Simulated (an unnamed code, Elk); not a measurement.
## ZnSe: Fourier components of the all-electron density

```
Zn Se
1.0
     0.00000    2.83380    2.83380
     2.83380    0.00000    2.83380
     2.83380    2.83380    0.00000
Zn Se
1 1
Direct
  0.00000 0.00000 0.00000
  0.75000 0.75000 0.75000
```

Atom numbers follow the list: Zn1, Se2.

The cell is COD entry 9008857, as deposited and not checked against the literature; nothing was relaxed.

Method: DFT, PBE, all-electron APW+lo, Dirac cores, scalar-relativistic bands in Elk 11.2.3 with local patches.

Settings: a Γ-centred 7×7×7 k mesh, Fermi–Dirac smearing of 0.0272 eV, R·Kmax = 8 on the mean sphere radius, lmax = 10, no spin polarisation; the unnamed code's LAPW agrees with Elk's plain run of this crystal within 0.15 eV in the gap (where the two part, Elk's levels and gaps are left out).

|F| is in electrons for the cell listed above (2 atoms), for atoms at rest (no thermal factor, no anomalous dispersion); h k l refer to that cell's reciprocal vectors, one member of each set of equal d and |F|.

| h k l | count | d (Å) | sin θ/λ (1/Å) | F modulus (e) |
| --- | --- | --- | --- | --- |
| 1 0 0 | 8 | 3.2722 | 0.153 | 39.07 |
| 1 0 1 | 6 | 2.8338 | 0.176 | ? |
| 1 0 -1 | 12 | 2.0038 | 0.250 | ? |
| 2 1 2 | 24 | 1.7088 | 0.293 | ? |
| 0 2 0 | 8 | 1.6361 | 0.306 | 2.63 |
| 2 0 2 | 6 | 1.4169 | 0.353 | 40.40 |
| 1 3 1 | 24 | 1.3002 | 0.385 | 27.36 |
| 1 2 3 | 24 | 1.2673 | 0.395 | 2.88 |
| 3 3 2 | 24 | 1.1569 | 0.432 | 35.82 |
| 3 0 2 | 24 | 1.0907 | 0.458 | 24.40 |
| 3 0 0 | 8 | 1.0907 | 0.458 | 24.41 |
| 0 2 -2 | 12 | 1.0019 | 0.499 | 32.26 |

Question: Fill in the row 1 0 1.

Answer: |F| = 3.04 e.

Question: Fill in the row 2 1 2.

Answer: |F| = 31.32 e.

Question: Fill in the row 1 0 -1.

Answer: |F| = 47.30 e.

Question: What is F(000)?

Answer: The number of electrons in the cell, 64.

Wall time with 2 atoms in the input: unnamed code, 39 s, on one thread (processor not recorded). The unnamed code was a development build.
